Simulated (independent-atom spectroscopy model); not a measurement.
# BiB₃O₆: microprobe k-ratios

Material: BiB₃O₆, density 5.032 g/cm³ (from a cell in the Crystallography Open Database). Simulated microprobe data: single-scattering Monte Carlo (8000 tracks, Dirac elastic cross sections, Joy-Luo stopping), k-ratios against notional pure-element standards, absorption on the way out, no fluorescence or Coster-Kronig feeding. H to Be give no line. Absorption of lines under 1 keV comes from tables that are poor there, so their k-ratios are uncertain by tens of per cent; lines near an edge of the matrix are ill-defined too.

Beam 25 keV at normal incidence, take-off angle 52.5°.

```tsv
line	mass share (%)	k-ratio	k / mass fraction	escaping fraction	mean depth (nm)
Bi Mα	61.9	0.580	0.94	0.73	770
B Kα	9.6	0.117	1.22	0.13	850
O Kα	28.5	0.0886	0.31	0.12	830
```

Run: 3.0 s of CPU time on 1 thread of Intel(R) Xeon(R) Processor @ 2.60GHz (shared host), peak memory 0.87 GiB. The time includes the standards where they had not yet been cached.
